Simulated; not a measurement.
**Varying the input for CaSn3**

The reference input for the program (plane-wave DFT with PAW):

```yaml
crystal:
  lattice:
    - [4.732, 0.0, 0.0]
    - [0.0, 4.732, 0.0]
    - [0.0, 0.0, 4.732]
  atoms:
    - { symbol: Ca, position: [0.0, 0.0, 0.0] }
    - { symbol: Sn, position: [0.0, 0.5, 0.5] }
    - { symbol: Sn, position: [0.5, 0.0, 0.5] }
    - { symbol: Sn, position: [0.5, 0.5, 0.0] }
basis:
  ecutwfc: 420
kpoints:
  mp_grid: { grid: [4, 4, 4] }
hamiltonian:
  xc: pbe
scf:
  occupations: { method: gaussian, width: 0.1 }
output:
  forces: true
  stress: true
  eigenvalues: true
```

Command:

```bash
dft run input.yaml --threads 1 --pin off --max-ram 1331MiB --backend cpu --events-out ev --progress --plain --runs-dir out
```

The run converges in 6 SCF iterations on 10 irreducible k-points: pressure 1.05 GPa, no gap. The run took 3.8 s on 1 thread of Arm Neoverse N1 (shared host), peak memory 0.39 GiB.

Settings here are deliberately varied, not converged. Each trial's input is given as a difference from the reference's; energies are extrapolated to zero smearing where there is one, and pressure is positive in compression. Charged cells sit in a uniform background, and their pressures hang on that convention.

Trial 1 (volume scaled):

```diff
 crystal:
   lattice:
-    - [4.732, 0.0, 0.0]
-    - [0.0, 4.732, 0.0]
-    - [0.0, 0.0, 4.732]
+    - [4.3107417045, 0.0, 0.0]
+    - [0.0, 4.3107417045, 0.0]
+    - [0.0, 0.0, 4.3107417045]
 basis:
-  ecutwfc: 420
+  ecutwfc: 170
 kpoints:
-  mp_grid: { grid: [4, 4, 4] }
+  mp_grid: { grid: [1, 2, 5] }
 scf:
-  occupations: { method: gaussian, width: 0.1 }
+  occupations: { method: tetrahedron_uncorrected }
+  n_extra_bands: 2
+  self_checks: high
```

The run converges in 8 SCF iterations on 6 irreducible k-points: energy 15.45 eV per atom above the reference, pressure 27.90 GPa (unreliable at so low a cutoff), no gap. It took 1.1 s. It warns that the printed bands weren't solved further after the SCF; that the cutoff lies under the recommended one, 420 eV for these potentials; that the mesh lowers the symmetry.

Trial 2:

```diff
 basis:
-  ecutwfc: 420
+  ecutwfc: 520
 scf:
+  n_extra_bands: 30
+  max_iter: 40
```

The run converges in 6 SCF iterations on 10 irreducible k-points: energy 0.65 meV per atom below the reference, pressure 1.04 GPa, no gap. It took 7.7 s.

Trial 3:

```diff
+total_charge: 2
 basis:
-  ecutwfc: 420
+  ecutwfc: 190
 scf:
+  n_extra_bands: 1
```

The run converges in 7 SCF iterations on 10 irreducible k-points: pressure 9.03 GPa (with the neutralising background of the charged cell) (unreliable at so low a cutoff), no gap. It took 1.8 s. It warns that the cutoff lies under the recommended one, 420 eV for these potentials.

Trial 4:

```diff
 scf:
+  algorithm: fast
+  max_iter: 57
```

The program refuses the input:

```text
Error: YAML parse error: error: line 19 column 14: unknown variant `fast`, expected one of auto, density_mixing, direct_min
```

Trial 5:

```diff
+total_charge: -1
 basis:
-  ecutwfc: 420
+  ecutwfc: "41 Ry"
+  ecutrho_ratio: 5
 kpoints:
-  mp_grid: { grid: [4, 4, 4] }
+  mp_grid: { grid: [2, 2, 2] }
 hamiltonian:
-  xc: pbe
+  xc: blyp
+  dispersion: none
 scf:
-  occupations: { method: gaussian, width: 0.1 }
+  occupations: { method: methfessel_paxton, width: 0.24 }
+  mixing: { algorithm: broyden, ndim: 2, preconditioner: kerker }
+  initial_density: { chi_scale: 0, normalization: atom }
+  max_iter: 55
```

The run converges in 13 SCF iterations on 4 irreducible k-points: pressure 0.08 GPa (with the neutralising background of the charged cell), no gap. It took 4.9 s.

Trial 6:

```diff
+total_charge: 0.25
 scf:
+  self_checks: high
```

The run converges in 7 SCF iterations on 10 irreducible k-points: pressure 2.03 GPa (with the neutralising background of the charged cell), no gap. It took 4.8 s.

Trial 7:

```diff
 crystal:
+  symmetry: { time_reversal: false }
 kpoints:
-  mp_grid: { grid: [4, 4, 4] }
+  mp_grid: { grid: [2, 2, 2] }
 hamiltonian:
-  xc: pbe
+  xc: pbesol
 scf:
-  occupations: { method: gaussian, width: 0.1 }
+  occupations: { method: fermi_dirac, width: 0.033 }
+accuracy: high
```

The program refuses the input:

```text
Error: inconsistent input (crystal.symmetry.time_reversal, crystal.symmetry.detect): time_reversal: false is refused where crystal.symmetry.detect is not typed false — with detection left on, false cannot take time reversal from the run: detection, or the section that takes its place, decides whether it is kept …
```

Next try, with these keys changed back:

```diff
 crystal:
-  symmetry: { time_reversal: false }
```

The run converges in 8 SCF iterations on 4 irreducible k-points: pressure -2.13 GPa, no gap. It took 2.3 s.

Trial 8:

```diff
 hamiltonian:
+  hubbard: { sites: [{ site: 6, l: d, u_eff: 3.0 }], projectors: ortho-atomic }
 scf:
+  max_iter: 55
```

The program refuses the input:

```text
Error: invalid value for `hamiltonian.hubbard.sites[].site`: index 6 out of range (n_sites = 4)
```

Trial 9 (volume scaled):

```diff
 crystal:
   lattice:
-    - [4.732, 0.0, 0.0]
-    - [0.0, 4.732, 0.0]
-    - [0.0, 0.0, 4.732]
+    - [4.8248078757, 0.0, 0.0]
+    - [0.0, 4.8248078757, 0.0]
+    - [0.0, 0.0, 4.8248078757]
```

The run converges in 6 SCF iterations on 10 irreducible k-points: energy 1.92 meV per atom above the reference, pressure -1.27 GPa, no gap. It took 4.4 s.

Trial 10 (volume scaled):

```diff
 crystal:
   lattice:
-    - [4.732, 0.0, 0.0]
-    - [0.0, 4.732, 0.0]
-    - [0.0, 0.0, 4.732]
+    - [4.8847495063, 0.0, 0.0]
+    - [0.0, 4.8847495063, 0.0]
+    - [0.0, 0.0, 4.8847495063]
 kpoints:
-  mp_grid: { grid: [4, 4, 4] }
+  mp_grid: { grid: [1, 1, 1], shift: [0.25, 0.25, 0.25] }
 hamiltonian:
-  xc: pbe
+  xc: lda
```

The run converges in 6 SCF iterations on 1 irreducible k-point: pressure -5.67 GPa, gap on the sampled k-points 0.85 eV (the reference is a metal, so it comes from the sampling or the changed settings). It took 1.2 s.